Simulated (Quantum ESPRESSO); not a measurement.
A calculation with Quantum ESPRESSO 7.5 of ZnO (native input, structure typed inline):

Contents of pw.in:

```
&CONTROL
  calculation = 'scf'
  prefix = 'pwscf'
  outdir = './tmp'
  pseudo_dir = './pseudo'
  tprnfor = .true.
  tstress = .true.
  disk_io = 'nowf'
/
&SYSTEM
  ibrav = 0
  nat = 2
  ntyp = 2
  ecutwfc = 55
  ecutrho = 440
  nbnd = 20
  occupations = 'smearing'
  smearing = 'fd'
  degauss = 0.00367493
/
&ELECTRONS
  conv_thr = 4d-10
  electron_maxstep = 120
  mixing_beta = 0.5
/
ATOMIC_SPECIES
Zn    65.3800 Zn_pbe_v1.uspp.F.UPF
O     15.9990 O.pbe-n-kjpaw_psl.0.1.UPF
CELL_PARAMETERS angstrom
   0.0000000000    2.3145000000    2.3145000000
   2.3145000000    0.0000000000    2.3145000000
   2.3145000000    2.3145000000    0.0000000000
ATOMIC_POSITIONS crystal
Zn     0.0000000000    0.0000000000    0.0000000000
O      0.7500000000    0.7500000000    0.7500000000
K_POINTS automatic
10 10 10 0 0 0
```

Potentials or basis: SSSP 1.3 efficiency PBE.

The run is started by

```sh
$ OMP_NUM_THREADS=1 pw.x -in pw.in > pw.out
```

Measurements of this composition are mostly on another form, of space group No. 186.

Problem. Write the same calculation in another form: ASE script, Cartesian positions.

Solution. As run:

Contents of run.py:

```python
import numpy as np
from ase.calculators.espresso import Espresso, EspressoProfile
from ase.io import read

atoms = read('ZnO.xyz')

input_data = {
    'control': {'calculation': 'scf', 'prefix': 'pwscf', 'outdir': './tmp', 'tprnfor': True, 'tstress': True, 'disk_io': 'nowf'},
    'system': {'ecutwfc': 55.0, 'ecutrho': 440.0, 'nbnd': 20, 'occupations': 'smearing', 'smearing': 'fd', 'degauss': 0.00367493},
    'electrons': {'conv_thr': 4e-10, 'electron_maxstep': 120, 'mixing_beta': 0.5},
}
pseudopotentials = {'O': 'O.pbe-n-kjpaw_psl.0.1.UPF', 'Zn': 'Zn_pbe_v1.uspp.F.UPF'}
profile = EspressoProfile(command='pw.x', pseudo_dir='pseudo')
atoms.calc = Espresso(profile=profile, input_data=input_data, pseudopotentials=pseudopotentials, kpts=(10, 10, 10), koffset=(0, 0, 0))

print(f'energy {atoms.get_potential_energy():.8f} eV')
print('forces (eV/A)')
print(np.round(atoms.get_forces(), 6))
print('stress (eV/A^3, Voigt)')
print(np.round(atoms.get_stress(), 8))
print(f'Fermi level {atoms.calc.get_fermi_level():.4f} eV')
```

Contents of ZnO.xyz:

```xyz
2
Lattice="0.0000000000 2.3145000000 2.3145000000 2.3145000000 0.0000000000 2.3145000000 2.3145000000 2.3145000000 0.0000000000" Properties=species:S:1:pos:R:3 pbc="T T T"
Zn     0.0000000000      0.0000000000      0.0000000000
O      3.4717500000      3.4717500000      3.4717500000
```

Potentials or basis: SSSP 1.3 efficiency PBE.

The run is started by

```bash
$ OMP_NUM_THREADS=1 python run.py
```

Both were run:

|  | native input, structure typed inline | ASE script, Cartesian positions |
| --- | --- | --- |
| Pressure | -0.8 GPa | -0.8 GPa |
| Band gap on the k mesh | 0.63 eV, direct | 0.63 eV, direct |

Keys that steer only the numerical path or the files written may differ.

Time and hardware: of two timed runs behind this (PBE single point; inputs of 2 atoms), the shorter needed 23 s of wall time and the longer 29 s, on one thread of Intel Xeon Platinum 8375C (Ice Lake). The hosts were shared, so the times are rough.
